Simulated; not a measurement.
Runs of the program on NbB2. The structure is hexagonal, space group P6/mmm (No. 191). The conventional cell has a = 3.086 Å, b = 3.086 Å, c = 3.306 Å, α = 90.00°, β = 90.00°, γ = 120.00°. Nb (site symmetry 6/mmm) has 12 B at 2.43 Å as nearest neighbours. Around B (site symmetry -6m2) lie 3 B at 1.78 Å.

```csv
task,level,potentials or basis,spin,U,cell,k mesh,cutoff (eV),smearing,start of the occupations,double counting,hubbard projectors,scf n extra bands,moments locked,basis error allowed,other keys,gap on the mesh (eV),pressure (GPa),moment (μB),largest force (eV/Å)
single point,PBE,"all-electron LAPW, scalar-relativistic",off,-,as given,10 × 10 × 8,298,fermi-dirac 0.05 eV,-,-,-,-,-,0.001 eV/atom,-,none,(a),-,-
single point,PBE,"all-electron LAPW, scalar-relativistic",off,-,as given,7 × 7 × 6,255,fermi-dirac 0.03 eV,-,-,-,-,-,0.003 eV/atom,-,none,6.5,-,-
relaxation of cell and atoms,BLYP+D3(BJ)+ATM,all-electron PAW datasets made for the crystal,"collinear, ferromagnetic start",-,relaxed,10 × 10 × 8,-,gaussian 0.05 eV,-,-,-,-,-,-,-,-,0.0,0.00,-
single point,r2SCAN+D4+U,"all-electron LAPW, scalar-relativistic",off,Nb d U = 3.5 eV,cell strained at random at fixed volume,10 × 10 × 8,335,fermi-dirac 0.15 eV,auto,fll,atomic,-,-,0.0005 eV/atom,-,none,-3.2,-,0.03
single point,PBE+D3(BJ)+ATM,"all-electron LAPW, scalar-relativistic","collinear, ferromagnetic start, moments held on the sites",-,cell squeezed,10 × 10 × 8,316,methfessel-paxton 0.05 eV,-,-,-,4,"each atom's moment, at its start value",0.002 eV/atom,scf.n_extra_bands = 4,none,-,0.55,-
single point,PBE,"all-electron LAPW, scalar-relativistic",off,-,"atoms moved at random, drawn with an rms of 0.05 Å",10 × 10 × 8,316,fermi-dirac 0.05 eV,-,-,-,-,-,0.001 eV/atom,-,none,6.9,-,0.93
atomic charges,r2SCAN,"all-electron LAPW, non-relativistic","collinear, ferromagnetic start",-,volume scaled by 0.96,10 × 10 × 8,307,fermi-dirac 0.05 eV,-,-,-,-,-,0.001 eV/atom,-,none,21.3,0.00,-
```

Fill in the values left out.

(a) 6.4.

Caveats: the starting moments weren't kept (some runs); pairwise dispersion overbinds metals, which lowers pressure and volume (some runs); the k mesh is thin for a metal, which can move the energy by tens of meV per atom (some runs); the program listed the state as in doubt (some runs); U is the effective U less J, on atomic orbitals that reach past the spheres (some runs); U without spin polarisation on a metal has little footing (some runs); the U is typed as a test and isn't derived for this compound (some runs).

A k mesh can miss the band edges, and the runs leave out spin-orbit coupling on Nb.

A gap of «none» marks a metal or a gap under the smearing width.

The runs don't all hold the same shells in valence.

Run times: 7 timed runs behind this (inputs of 3 atoms) took 3.2 to 70 s of wall time each (median 34 s), on 2 threads of Arm Neoverse V1. Among them: PBE single point (3 runs), 3.2 to 70 s each; r2SCAN+D4+U single point, 63 s. Launch command: `dft run input.yaml --threads 2 --pin off --max-ram 5120MiB --backend cpu --events-out ev --progress --plain --runs-dir out`. The times give a sense of scale, and aren't a controlled comparison. The hosts were shared, and the program was a development build.
